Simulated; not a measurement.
Slab: WSeS, a slab with vacuum.

```
CELL_PARAMETERS angstrom
3.24783 0.00000 0.00000
-1.62392 2.81270 0.00000
0.00000 0.00000 22.77338
ATOMIC_POSITIONS crystal
W 0.33333 0.66667 0.45132
W 0.00000 0.00000 0.15055
Se 0.00000 0.00000 0.37720
Se 0.00000 0.00000 0.52538
S 0.33333 0.66667 0.21810
S 0.33333 0.66667 0.08305
```

Base run:

| Quantity | Value |
| --- | --- |
| Program | unnamed code |
| Functional | PBEsol |
| Potentials or basis | built-in PAW |
| Cutoff | 420 eV (not typed: the program's choice for these potentials) |
| k mesh | 9 × 9 × 2 |
| Occupations | fermi-dirac, width 0.05 eV |
| Spin | no spin polarisation |
| Hubbard terms | W d U = 3 eV |

Its results: band gap on the k mesh 0.62 eV, direct; largest force 0.102 eV/Å.

Question: The run is repeated on the same cell with these changes: hubbard terms from W d U = 3 eV to W d U = 1 eV. What comes out?

Answer: Band gap on the k mesh 0.75 eV, direct; largest force 0.117 eV/Å.

Caveats: spin-orbit coupling is left out, which moves the levels of the heavy elements; the PAW data sets come from PBE, with cores solved anew for the run's functional, which leaves a small shift of forces and pressure.

Timing: of two timed runs behind this (PBEsol+U band structure; inputs of 6 atoms), the shorter took 23 s of wall time and the longer 24 s, on 2 threads of Intel Xeon 6975P-C (Granite Rapids). The hosts were shared with other jobs. The program was a development build.
